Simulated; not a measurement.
## YSb (rocksalt structure)

**What was measured.** A cell as deposited of cubic YSb (space group Fm-3m), temperature not stated, from the Crystallography Open Database (1970), has a = 6.165 Å and 29.28 Å³/atom.

“Magnetoresistance and Shubnikov-de Hass oscillation in YSb”, 2016, arxiv:1604.05912 reports, for a bulk crystal of YSb at 30 K: band gap 0.45 eV (direct).

Computed with an electronic-structure code (plane waves, PAW, 420 eV cutoff): PBE, scalar-relativistic, no spin polarisation, 10×10×10 k-mesh, Gaussian smearing of 0.05 eV; PAW files: the program's generated set soft_2.

```xyz
2
Lattice="0.0000 3.1011 3.1011 3.1011 0.0000 3.1011 3.1011 3.1011 0.0000" Properties=species:S:1:pos:R:3 pbc="T T T"
Y     3.1011    3.1011    3.1011
Sb    0.0000    0.0000    0.0000
```

The start was a prototype's sites filled with these elements; the Crystallography Open Database holds the compound in this structure.

The geometry was relaxed with PBE and stays fixed; the gap of the first row includes a band path, the others are on their meshes. A negative pressure means that the level wants a smaller cell.

```csv
level,k-mesh,gap (eV),P (GPa),rough cost (core-min)
PBE,10×10×10,metal,0.1,–
```

Question: Give the gap and the pressure for PBE with spin–orbit coupling (10×10×10).

Answer: Gap zero (metallic), pressure 0.0 GPa; cost of the order of 24 core-seconds.

Question: What do the gap and the pressure become under HSE06 (6×6×6)?

Answer: Gap zero (metallic), pressure -0.3 GPa; cost about 60 core-seconds.

Question: What do the gap and the pressure become under r²SCAN (10×10×10, 500 eV)?

Answer: Gap zero (metallic), pressure 0.2 GPa; cost about 10 core-seconds.

Question: And under PBEsol (10×10×10): gap, pressure?

Answer: Gap zero (metallic), pressure -2.5 GPa; cost roughly 3 core-seconds.

Question: Give the gap and the pressure for LDA (10×10×10).

Answer: Gap zero (metallic), pressure -4.2 GPa; cost of the order of 3 core-seconds.

**Reading the ladder.**

To first order a pressure P at this geometry moves the equilibrium volume by ΔV/V ≈ P/B0, with B0 = 60 GPa from PBE's equation of state: r²SCAN 0.25/59.8 = +0.4 %, about 29.9 Å³/atom; PBEsol −2.51/59.8 = −4.2 %, about 28.6 Å³/atom; LDA −4.22/59.8 = −7.1 %, about 27.7 Å³/atom; HSE06 −0.31/59.8 = −0.5 %, about 29.7 Å³/atom (from 29.82). These are estimates, not relaxations, and those over 6 % overshoot where the cell shrinks, since it stiffens.

The database's cell has 29.28 Å³/atom; among these estimates HSE06 comes closest.

The pressures rise from LDA over PBEsol to PBE. The gradient terms favour an uneven density and so weaken the binding; PBEsol's are smaller than PBE's, and LDA has none.

**Comparison.** The computed cell (6.202 Å, 29.82 Å³/atom) differs from the database's by +1.9 % in volume, about +0.6 % in length. PBE usually overestimates volumes by a few per cent. Against the measured gap of YSb, 0.45 eV (direct; 30 K; “Magnetoresistance and Shubnikov-de Hass oscillation in YSb”, 2016, arxiv:1604.05912), the calculated 0.00 eV is off by -0.45 eV. Kohn–Sham gaps of semilocal functionals mostly fall below measured ones. Spin–orbit coupling is left out here. Temperature and excitons aren't in the calculation.

The hybrid's mesh is coarser. The hybrid's pressure is less tightly converged. Pressures are a third of the stress tensor's trace; costs are rough, on shared cores (Arm Neoverse V1).

YSb is metallic at every level, including the hybrid and PBE with spin–orbit coupling, which fits its established character as a compensated semimetal. Formal electron transfer from Y to Sb would fill the Sb 5p shell and leave the Y 4d shell empty, but the 5p-derived valence maximum at Γ lies above the 4d-derived conduction minimum at X. This indirect overlap creates hole and electron pockets even though the bands can remain separated at each wavevector.

The quoted 0.45 eV is therefore unlikely to be a fundamental gap. It may be a direct separation at a particular wavevector, so its difference from the calculated zero shouldn't be read as a band-gap error of PBE. Spin–orbit coupling splits the Sb 5p states and raises the upper valence branch at Γ, which favours overlap rather than a gap, while the nearly unchanged pressure suggests little effect on bonding. Because a zero gap doesn't measure the depth of the overlap, the results can't show how far the hybrid shrinks the pockets or alters the carrier density.
